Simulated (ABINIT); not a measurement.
# WC (Fm-3m) in ABINIT: settings compared

The runs below take WC through single point, with SCAN, revPBE, PW91, WC.

Program: ABINIT 10.8.3 (patched build). These are calculated values, not measurements. Logs are shortened: lines on timing, memory, paths and dates and some standing lists are left out, and cuts for length are marked. The log counts tension as positive stress, the text compression.

### 1 Starting point

Symmetry: Fm-3m, No. 225, cubic system. The conventional cell has a = 4.385 Å, b = 4.385 Å, c = 4.385 Å, α = 90.00°, β = 90.00°, γ = 90.00°. W (site symmetry m-3m) is surrounded by 6 C at 2.19 Å. C (site symmetry m-3m) is surrounded by 6 W at 2.19 Å.

Measurements of this composition are mostly on another form, of space group No. 187.

### 2 Single point, SCAN

The input, run.abi:

```
# Pseudopotentials
pp_dirpath "./"
pseudos "W.GGA_PBE-JTH.xml, C.GGA_PBE-JTH.xml"

# Structure
acell 3*1.0
rprim
     0.0000000000     4.1435722378     4.1435722378
     4.1435722378     0.0000000000     4.1435722378
     4.1435722378     4.1435722378     0.0000000000
ntypat 2
znucl 74 6
natom 2
typat 1 2
xred
     0.0000000000     0.0000000000     0.0000000000
     0.5000000000     0.5000000000     0.5000000000

# Plane-wave basis
ecut 23.0
pawecutdg 45.0

# k points
kptopt 1
ngkpt 10 10 10
nshiftk 1
shiftk 0.0 0.0 0.0

# Exchange and correlation
ixc -263267
usekden 1
pawxcdev 0

# Bands and occupations
nband 13
occopt 3
tsmear 0.05 eV

# SCF cycle
nstep 100
tolvrs 1.0e-7

# Output
iomode 3
prtwf 0
prtden 0
prteig 0
prtebands 0
enunit 2
```

Potentials or basis: JTH PAW PBE v2.0.

On the command line:

```
$ abinit run.abi > log 2>&1
```

run.abo:

```text
.Version 10.8.3 of ABINIT
 Symmetries : space group Fm -3 m (#225); Bravais cF (face-center cubic)
================================================================================
 Values of the parameters that define the memory need of the present run
     intxc =       0    ionmov =       0      iscf =      17    lmnmax =      18
     lnmax =       6     mgfft =      27  mpssoang =       3    mqgrid =    3001
     natom =       2  nloc_mem =       2    nspden =       1   nspinor =       1
    nsppol =       1      nsym =      48    n1xccc =       1    ntypat =       2
    occopt =       3   xclevel =       2
       mpw =         763          nfft =       19683          nkpt =          47
 PAW method is used; the additional fine FFT grid is defined by:
   mgfftf=        36    nfftf =     46656
================================================================================
================================================================================

--------------------------------------------------------------------------------
------------- Echo of variables that govern the present computation ------------
--------------------------------------------------------------------------------
 -outvars: echo values of preprocessed input variables --------
            acell      1.0000000000E+00  1.0000000000E+00  1.0000000000E+00 Bohr
              amu      1.83850000E+02  1.20110000E+01
             ecut      2.30000000E+01 Hartree
           enunit           2
              ixc     -263267
         kptrlatt       10    0    0      0   10    0      0    0   10
          kptrlen      5.85989606E+01
            natom           2
            nband          13
            ngfft          27      27      27
          ngfftdg          36      36      36
             nkpt          47
            nstep         100
             nsym          48
           ntypat           2
           occopt           3
        pawecutdg      4.50000000E+01 Hartree
         pawxcdev           0
           prtden           0
        prtebands           0
           prteig           0
          prtkden           1
            prtwf           0
            rprim      0.0000000000E+00  4.1435722378E+00  4.1435722378E+00
                       4.1435722378E+00  0.0000000000E+00  4.1435722378E+00
                       4.1435722378E+00  4.1435722378E+00  0.0000000000E+00
          spgroup         225
           tolvrs      1.00000000E-07
           tsmear      1.83746611E-03 Hartree
            typat      1  2
          usekden           1
           useylm           1
           xangst      0.0000000000E+00  0.0000000000E+00  0.0000000000E+00
                       2.1926839985E+00  2.1926839985E+00  2.1926839985E+00
            xcart      0.0000000000E+00  0.0000000000E+00  0.0000000000E+00
                       4.1435722378E+00  4.1435722378E+00  4.1435722378E+00
             xred      0.0000000000E+00  0.0000000000E+00  0.0000000000E+00
                       5.0000000000E-01  5.0000000000E-01  5.0000000000E-01
            znucl       74.00000    6.00000

================================================================================

 chkinp: Checking input parameters for consistency.

================================================================================
== DATASET  1 ==================================================================

--- !DatasetInfo
iteration_state: {dtset: 1, }
dimensions: {natom: 2, nkpt: 47, mband: 13, nsppol: 1, nspinor: 1, nspden: 1, mpw: 763, }
cutoff_energies: {ecut:  23.0, pawecutdg:  45.0, }
electrons: {nelect:   1.80000000E+01, charge:   0.00000000E+00, occopt:   3.00000000E+00, tsmear:   1.83746611E-03, }
meta: {optdriver: 0, ionmov: 0, optcell: 0, iscf: 17, paral_kgb: 0, }
...

 Real(R)+Recip(G) space primitive vectors, cartesian coordinates (Bohr,Bohr^-1):
 R(1)=  0.0000000  4.1435722  4.1435722  G(1)= -0.1206688  0.1206688  0.1206688
 R(2)=  4.1435722  0.0000000  4.1435722  G(2)=  0.1206688 -0.1206688  0.1206688
 R(3)=  4.1435722  4.1435722  0.0000000  G(3)=  0.1206688  0.1206688 -0.1206688
 Unit cell volume ucvol=  1.4228357E+02 bohr^3
 Angles (23,13,12)=  6.00000000E+01  6.00000000E+01  6.00000000E+01 degrees

 Coarse grid specifications (used for wave-functions):

 getcut: wavevector=  0.0000  0.0000  0.0000  ngfft=  27  27  27
         ecut(hartree)=     23.000   => boxcut(ratio)=   2.05824

 Fine grid specifications (used for densities):

 getcut: wavevector=  0.0000  0.0000  0.0000  ngfft=  36  36  36
         ecut(hartree)=     45.000   => boxcut(ratio)=   2.03442

--- Pseudopotential description ------------------------------------------------
- pspini: atom type   1  psp file is ./W.GGA_PBE-JTH.xml
 Pseudopotential format is: paw10
 basis_size (lnmax)=  6 (lmn_size= 18), orbitals=   0   0   1   1   2   2
 Spheres core radius: rc_sph= 2.41188978
 Shapefunction is BESSEL type: shapef(r,l)=aa(1,l)*jl(q(1,l)*r)+aa(2,l)*jl(q(2,l)*r)
 Radius for shape functions =  2.10354610
 Compensation charge density is not taken into account in XC energy/potential

- pspini: atom type   2  psp file is ./C.GGA_PBE-JTH.xml
 Pseudopotential format is: paw10
 basis_size (lnmax)=  4 (lmn_size=  8), orbitals=   0   0   1   1
 Spheres core radius: rc_sph= 1.50736703
 Shapefunction is SIN type: shapef(r)=[sin(pi*r/rshp)/(pi*r/rshp)]**2
 Radius for shape functions =  1.30052589
 Compensation charge density is not taken into account in XC energy/potential

   9.26042540E+02                                ecore*ucvol(ha*bohr**3)
--------------------------------------------------------------------------------

================================================================================

--- !BeginCycle
iteration_state: {dtset: 1, }
solver: {iscf: 17, nstep: 100, nline: 4, wfoptalg: 10, }
tolerances: {tolvrs: 1.00E-07, }
...

     iter   Etot(hartree)      deltaE(h)  residm     nres2
 ETOT  1  -29.937066201081    -2.994E+01 1.623E+01 1.061E+01
 ETOT  2  -32.966934002491    -3.030E+00 7.566E-02 1.571E+01
 ETOT  3  -32.941094427741     2.584E-02 4.277E-02 2.676E+00
 ETOT  4  -32.937837564152     3.257E-03 1.642E-02 1.149E+00
 ETOT  5  -32.934635370622     3.202E-03 2.932E-03 1.534E-01
 ETOT  6  -32.935227650254    -5.923E-04 1.838E-03 2.410E-01
 ETOT  7  -32.934585869105     6.418E-04 9.939E-04 4.956E-04
 ETOT  8  -32.934659528922    -7.366E-05 2.882E-03 5.488E-04
 ETOT  9  -32.934659468517     6.041E-08 1.503E-04 1.347E-03
 ETOT 10  -32.934661037985    -1.569E-06 2.078E-04 5.459E-04
 ETOT 11  -32.934660294931     7.431E-07 6.199E-05 1.210E-04
 ETOT 12  -32.934660270310     2.462E-08 6.523E-05 2.414E-05
 ETOT 13  -32.934660253629     1.668E-08 2.001E-05 8.745E-07
 ETOT 14  -32.934660257155    -3.525E-09 2.168E-05 4.633E-08

 At SCF step   14       nres2   =  4.63E-08 < tolvrs=  1.00E-07 =>converged.

Result for kinetic energy density :

--------------------------------------------------------------------------------
 Total kinetic energy density [Ha/Bohr^3]
)     Maximum=    7.8501E-01  at reduced coord.    0.5000    0.5000    0.5000
)     Minimum=    1.3737E-02  at reduced coord.    0.2500    0.2500    0.2500
   Integrated=    1.0166E+01
--------------------------------------------------------------------------------

 Cartesian components of stress tensor (hartree/bohr^3)
  sigma(1 1)=  2.75164937E-04  sigma(3 2)=  0.00000000E+00
  sigma(2 2)=  2.75164937E-04  sigma(3 1)=  0.00000000E+00
  sigma(3 3)=  2.75164937E-04  sigma(2 1)=  0.00000000E+00

--- !ResultsGS
iteration_state: {dtset: 1, }
comment   : Summary of ground state results
lattice_vectors:
- [  0.0000000,   4.1435722,   4.1435722, ]
- [  4.1435722,   0.0000000,   4.1435722, ]
- [  4.1435722,   4.1435722,   0.0000000, ]
lattice_lengths: [   5.85990,    5.85990,    5.85990, ]
lattice_angles: [ 60.000,  60.000,  60.000, ] # degrees, (23, 13, 12)
lattice_volume:   1.4228357E+02
convergence: {deltae: -3.525E-09, res2:  4.633E-08, residm:  2.168E-05, diffor: null, }
etotal    :  -3.29346603E+01
entropy   :   0.00000000E+00
fermie    :   4.14034066E-01
cartesian_stress_tensor: # hartree/bohr^3
- [  2.75164937E-04,   0.00000000E+00,   0.00000000E+00, ]
- [  0.00000000E+00,   2.75164937E-04,   0.00000000E+00, ]
- [  0.00000000E+00,   0.00000000E+00,   2.75164937E-04, ]
pressure_GPa:  -8.0956E+00
xred      :
- [  0.0000E+00,   0.0000E+00,   0.0000E+00,  W]
- [  5.0000E-01,   5.0000E-01,   5.0000E-01,  C]
cartesian_forces: # hartree/bohr
- [ -0.00000000E+00,  -0.00000000E+00,  -0.00000000E+00, ]
- [ -0.00000000E+00,  -0.00000000E+00,  -0.00000000E+00, ]
force_length_stats: {min:   0.00000000E+00, max:   0.00000000E+00, mean:   0.00000000E+00, }
...

 Integrated electronic density in atomic spheres:
 ------------------------------------------------
 Atom  Sphere_radius  Integrated_density
    1        2.41189         11.79413176
    2        1.50737          2.49065170

================================================================================

 ----iterations are completed or convergence reached----

 Mean square residual over all n,k,spin=   57.580E-09; max=  21.677E-06
 reduced coordinates (array xred) for    2 atoms
       0.000000000000      0.000000000000      0.000000000000
       0.500000000000      0.500000000000      0.500000000000
 rms dE/dt=  0.0000E+00; max dE/dt=  0.0000E+00; dE/dt below (all hartree)
    1       0.000000000000      0.000000000000      0.000000000000
    2       0.000000000000      0.000000000000      0.000000000000

 cartesian coordinates (angstrom) at end:
    1      0.00000000000000     0.00000000000000     0.00000000000000
    2      2.19268399848656     2.19268399848656     2.19268399848656

 cartesian forces (hartree/bohr) at end:
    1     -0.00000000000000    -0.00000000000000    -0.00000000000000
    2     -0.00000000000000    -0.00000000000000    -0.00000000000000
 frms,max,avg= 0.0000000E+00 0.0000000E+00   0.000E+00  0.000E+00  0.000E+00 h/b

 cartesian forces (eV/Angstrom) at end:
    1     -0.00000000000000    -0.00000000000000    -0.00000000000000
    2     -0.00000000000000    -0.00000000000000    -0.00000000000000
 frms,max,avg= 0.0000000E+00 0.0000000E+00   0.000E+00  0.000E+00  0.000E+00 e/A
 length scales=  1.000000000000  1.000000000000  1.000000000000 bohr
              =  0.529177210544  0.529177210544  0.529177210544 angstroms
 Fermi (or HOMO) energy (hartree) =   0.41403   Average Vxc (hartree)=  -0.52805
 Eigenvalues (hartree) for nkpt=  47  k points:
 kpt#   1, nband= 13, wtk=  0.00100, kpt=  0.0000  0.0000  0.0000 (reduced coord)
  -2.40513   -1.06110   -1.06110   -1.06110   -0.20436    0.30691    0.30691    0.30691
   0.37154    0.37154    0.37154    0.37434    0.37434
      occupation numbers for kpt#   1
   2.00000    2.00000    2.00000    2.00000    2.00000    2.00000    2.00000    2.00000
   2.00000    2.00000    2.00000    2.00000    2.00000
 prteigrs : prtvol=0 or 1, do not print more k-points.

 Fermi (or HOMO) energy (eV) =  11.26644   Average Vxc (eV)= -14.36890
 Eigenvalues (   eV  ) for nkpt=  47  k points:
 kpt#   1, nband= 13, wtk=  0.00100, kpt=  0.0000  0.0000  0.0000 (reduced coord)
 -65.44695  -28.87398  -28.87398  -28.87398   -5.56100    8.35150    8.35150    8.35150
  10.11005   10.11005   10.11005   10.18644   10.18644
 prteigrs : prtvol=0 or 1, do not print more k-points.

--- !EnergyTerms
iteration_state     : {dtset: 1, }
comment             : Components of total free energy in Hartree
kinetic             :  1.01662232811601E+01
hartree             :  1.06067398343681E+01
xc                  : -9.23427180759208E+00
Ewald energy        : -6.60083123949537E+01
psp_core            :  6.50842939588279E+00
local_psp           : -3.04425907785575E+01
PAW spherical_terms :  4.54693582817795E+01
internal            : -3.29344241879128E+01
'-kT*entropy'       : -2.22625402037180E-04
total_energy        : -3.29346468133148E+01
total_energy_eV     : -8.96197395312077E+02
...

--- !EnergyTermsDC
iteration_state     : {dtset: 1, }
comment             : '"Double-counting" decomposition of free energy'
band_energy         : -9.63860347064257E+00
Ewald energy        : -6.60083123949537E+01
psp_core            :  6.50842939588279E+00
xc_dc               : -1.32218721328145E+01
PAW spherical_terms :  4.94259209707755E+01
internal            : -3.29344376317526E+01
'-kT*entropy'       : -2.22625402037180E-04
total_energy_dc     : -3.29346602571546E+01
total_energy_dc_eV  : -8.96197761137594E+02
...

--- !EnergyTermsWithPAWCore
iteration_state     : {dtset: 1, }
comment             : 'Components of total free energy, including PAW core contributions'
Total energy        : -1.61822953460676E+04
Total energy DC     : -1.61822953595114E+04
Total energy (eV)   : -4.40342689008386E+05
Total energy DC (eV): -4.40342689374212E+05
...

 Cartesian components of stress tensor (hartree/bohr^3)
  sigma(1 1)=  2.75164937E-04  sigma(3 2)=  0.00000000E+00
  sigma(2 2)=  2.75164937E-04  sigma(3 1)=  0.00000000E+00
  sigma(3 3)=  2.75164937E-04  sigma(2 1)=  0.00000000E+00

-Cartesian components of stress tensor (GPa)         [Pressure= -8.0956E+00 GPa]
- sigma(1 1)=  8.09563194E+00  sigma(3 2)=  0.00000000E+00
- sigma(2 2)=  8.09563194E+00  sigma(3 1)=  0.00000000E+00
- sigma(3 3)=  8.09563194E+00  sigma(2 1)=  0.00000000E+00

== END DATASET(S) ==============================================================
================================================================================

 -outvars: echo values of variables after computation  --------
            acell      1.0000000000E+00  1.0000000000E+00  1.0000000000E+00 Bohr
           etotal     -3.2934660257E+01
            fcart     -0.0000000000E+00 -0.0000000000E+00 -0.0000000000E+00
                      -0.0000000000E+00 -0.0000000000E+00 -0.0000000000E+00
            rprim      0.0000000000E+00  4.1435722378E+00  4.1435722378E+00
                       4.1435722378E+00  0.0000000000E+00  4.1435722378E+00
                       4.1435722378E+00  4.1435722378E+00  0.0000000000E+00
           strten      2.7516493673E-04  2.7516493673E-04  2.7516493673E-04
                       0.0000000000E+00  0.0000000000E+00  0.0000000000E+00
           xangst      0.0000000000E+00  0.0000000000E+00  0.0000000000E+00
                       2.1926839985E+00  2.1926839985E+00  2.1926839985E+00
             xred      0.0000000000E+00  0.0000000000E+00  0.0000000000E+00
                       5.0000000000E-01  5.0000000000E-01  5.0000000000E-01
 Calculation completed.
```

Run time: 77 s. Hardware: 1 thread of Arm Neoverse V1, shared host; peak memory 0.12 GiB.

What came out:

```yaml
Free_energy: -896.1978 eV
Pressure: -8.1 GPa
Band_gap_on_the_k_mesh: none (metal or under the smearing width)
Valence_electrons_inside_the_program's_atomic_spheres: W 11.79; C 2.49
```

Levels at points of the mesh, in eV from the Fermi level:
| k point | band 6 | band 7 | band 8 | band 9 | band 10 | band 11 | band 12 | band 13 |
| --- | --- | --- | --- | --- | --- | --- | --- | --- |
| (0.00, 0.00, 0.00) | -2.91 | -2.91 | -2.91 | -1.16 | -1.16 | -1.16 | -1.08 | -1.08 |
| (0.50, 0.00, 0.00) | -10.31 | -6.96 | -6.96 | 1.03 | 1.03 | 2.36 | 5.24 | 9.14 |
| (0.50, 0.50, 0.00) | -5.99 | -5.90 | -2.69 | -2.69 | 0.81 | 2.29 | 2.29 | 5.44 |

Caveat: totals of a meta-GGA on PAW files have another zero than those of a GGA; the PAW data sets were made with another functional, which shifts forces and pressure a little.

(Continued in part 2 of 2.)
